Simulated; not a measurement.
Runs of the program on SrAs2Pd2. The structure is tetragonal, space group I4/mmm (No. 139). The conventional cell has a = 4.398 Å, b = 4.398 Å, c = 10.309 Å, α = 90.00°, β = 90.00°, γ = 90.00°. Pd (site symmetry -4m2) has 4 As at 2.56 Å as nearest neighbours. Sr (site symmetry 4/mmm) is surrounded by 8 As at 3.36 Å and 8 Pd at 3.39 Å. As (site symmetry 4mm) has 1 As at 2.55 Å and 4 Pd at 2.56 Å as nearest neighbours. The cell is a database's computed one.

| level | gap on the mesh (eV) | pressure (GPa) | relaxed volume (Å³/atom) |
| --- | --- | --- | --- |
| RPBE+D4 | none | 0.0 | 19.69 |
| PBEsol+D3(BJ) | - | 0.0 | 18.54 |
| PBE+D4 | - | 0.0 | 19.69 |
| RPBE+D3(BJ) | none | 0.0 | 16.07 |
| PBE+D3(BJ) | - | 0.0 | (a) |

Alike in all rows: task relaxation of cell and atoms; potentials or basis built-in PAW; no spin polarisation; cell relaxed; k mesh 9 × 9 × 9; cutoff (eV) 420; smearing fermi-dirac 0.05 eV.

Fill in the values left out.

(a) 19.45.

Caveats: the plane-wave basis is chosen anew once the cell has moved, so the energies of steps on either side of that aren't comparable; the PAW data sets come from PBE, with cores solved anew for the run's functional, which leaves a small shift of forces and pressure (some runs); pairwise dispersion overbinds metals, which lowers pressure and volume (some runs); the volume moved by over 15 % (some runs).

A k mesh can miss the band edges, and the runs leave out spin-orbit coupling on As, Pd, Sr.

A gap of «none» marks a metal or a gap under the smearing width.

Wall times with 5 atoms in the input: PBE+D4 cell relaxation, 12 s; PBE+D3(BJ) cell relaxation, 12 s; RPBE+D4 cell relaxation, 14 s; PBEsol+D3(BJ) cell relaxation, 15 s; RPBE+D3(BJ) cell relaxation, 23 s. They ran on 2 threads of AMD EPYC 9R45 (Zen 5). Each time covers all that its run computed. The hosts were shared with other jobs. The program was a development build.
